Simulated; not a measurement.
What does the program print for the nuclei with this input?

The cell is a COD entry.

```yaml
crystal:
  lattice:
    - [2.789862324, 1.6107277638, 4.62403]
    - [-2.789862324, 1.6107277638, 4.62403]
    - [0.0, -3.2214555275, 4.62403]
  atoms:
    - { symbol: Fe, position: [0.7792, 0.7792, 0.7792], spin: 5.0 }
    - { symbol: Fe, position: [0.2792, 0.2792, 0.2792], spin: 5.0 }
    - { symbol: Bi, position: [0.0, 0.0, 0.0] }
    - { symbol: Bi, position: [0.5, 0.5, 0.5] }
    - { symbol: O, position: [0.0657, 0.4769, 0.6023] }
    - { symbol: O, position: [0.4769, 0.6023, 0.0657] }
    - { symbol: O, position: [0.6023, 0.0657, 0.4769] }
    - { symbol: O, position: [0.1023, 0.9769, 0.5657] }
    - { symbol: O, position: [0.5657, 0.1023, 0.9769] }
    - { symbol: O, position: [0.9769, 0.5657, 0.1023] }
magnetization:
  spin_polarized: true
kpoints:
  mp_grid: { grid: [8, 8, 8] }
scf:
  occupations: { method: fermi_dirac, width: 0.05 }
hamiltonian:
  xc: pbe
  pseudopotentials: { kind: paw }
output:
  forces: true
  stress: true
  populations: true
  efg:
    quadrupole_moments_barn: { Fe: 0.16, Bi: -0.516, O: -0.02558 }
    contact_densities: true
```

The quadrupole moment typed for Fe is that of the 14.4 keV Mössbauer state of ⁵⁷Fe; the ground state has I = 1/2 and no quadrupole moment.

```sh
dft run input.yaml --threads 4 --pin off --max-ram 8192MiB --backend cpu --events-out ev --progress --plain --runs-dir out
```

Of the output, the block on the nuclei alone is shown; the set-up, the SCF iterations, energies, forces and stress are cut.

```
--- PAW observables at the nuclei: V_zz in 10²¹ V/m², potentials from the cell's mean, atoms counted from 1 ---
  atom   1  Fe V_zz =    +1.696191   η = 0.0000   by run symmetry: allowed   C_q = +6.5622 MHz
            electrostatic potential = -3207.121563 V   contact ρ = 100566.967614 e/Å³   contact ρ_s (e/Å³): all electrons -2.438633, valence +6.101528
  atom   2  Fe V_zz =    +1.696191   η = 0.0000   by run symmetry: allowed   C_q = +6.5622 MHz
            electrostatic potential = -3207.121563 V   contact ρ = 100566.967614 e/Å³   contact ρ_s (e/Å³): all electrons -2.438633, valence +6.101528
  atom   3  Bi V_zz =   -29.028449   η = 0.0000   by run symmetry: allowed   C_q = +362.1829 MHz
            electrostatic potential = -17831.115464 V   contact ρ = 17906778.598542 e/Å³   contact ρ_s (e/Å³): all electrons +5.398066, valence +5.394848
  atom   4  Bi V_zz =   -29.028449   η = 0.0000   by run symmetry: allowed   C_q = +362.1829 MHz
            electrostatic potential = -17831.115464 V   contact ρ = 17906778.598542 e/Å³   contact ρ_s (e/Å³): all electrons +5.398066, valence +5.394848
  atom   5  O  V_zz =    -3.844962   η = 0.5333   by run symmetry: allowed   C_q = +2.3782 MHz
            electrostatic potential = -627.978040 V   contact ρ = 2159.118929 e/Å³   contact ρ_s (e/Å³): all electrons +1.274304, valence +1.491850
  atom   6  O  V_zz =    -3.844962   η = 0.5333   by run symmetry: allowed   C_q = +2.3782 MHz
            electrostatic potential = -627.978040 V   contact ρ = 2159.118929 e/Å³   contact ρ_s (e/Å³): all electrons +1.274304, valence +1.491850
  atom   7  O  V_zz =    -3.844962   η = 0.5333   by run symmetry: allowed   C_q = +2.3782 MHz
            electrostatic potential = -627.978040 V   contact ρ = 2159.118929 e/Å³   contact ρ_s (e/Å³): all electrons +1.274304, valence +1.491850
  atom   8  O  V_zz =    -3.844962   η = 0.5333   by run symmetry: allowed   C_q = +2.3782 MHz
            electrostatic potential = -627.978040 V   contact ρ = 2159.118929 e/Å³   contact ρ_s (e/Å³): all electrons +1.274304, valence +1.491850
  atom   9  O  V_zz =    -3.844962   η = 0.5333   by run symmetry: allowed   C_q = +2.3782 MHz
            electrostatic potential = -627.978040 V   contact ρ = 2159.118929 e/Å³   contact ρ_s (e/Å³): all electrons +1.274304, valence +1.491850
  atom  10  O  V_zz =    -3.844962   η = 0.5333   by run symmetry: allowed   C_q = +2.3782 MHz
            electrostatic potential = -627.978040 V   contact ρ = 2159.118929 e/Å³   contact ρ_s (e/Å³): all electrons +1.274304, valence +1.491850
```

Hardware: 4 threads of Intel Xeon Platinum 8488C (Sapphire Rapids) (x86_64; 16 cores open to the job, memory cap 8.0 GiB, no GPU), a shared host with a load of 0.5 a core. Wall time 41 s, CPU time 2.4 min, peak memory 1.1 GiB.

The largest force is 0.4 eV/Å, so the atoms aren't at the calculated equilibrium and relaxing them would move these values. Runs of this kind can end above the lowest electronic state. The run finds no gap above 0.1 eV (a metal, or nearly one), so the gradients can move by 10 % or more with the k-mesh. Spin–orbit coupling is left out, which by the program's warning shifts gradients at and beside heavy atoms such as Bi by some per cent, and by up to a factor of two. Semilocal functionals can leave a metal where correlation in the d or f shell opens a gap in the real compound, and that would change the values at and beside Fe. With these PAW files V_zz is typically within 2 to 3 % of all-electron values, but misses above 10 % occur on Fe. Measured BiFeO3 orders antiferromagnetically, but in this run all moments are parallel, as the start or the cell imposes: fields and spin densities carried over to other atoms belong to this order alone, and gaps, moments and gradients can differ too.
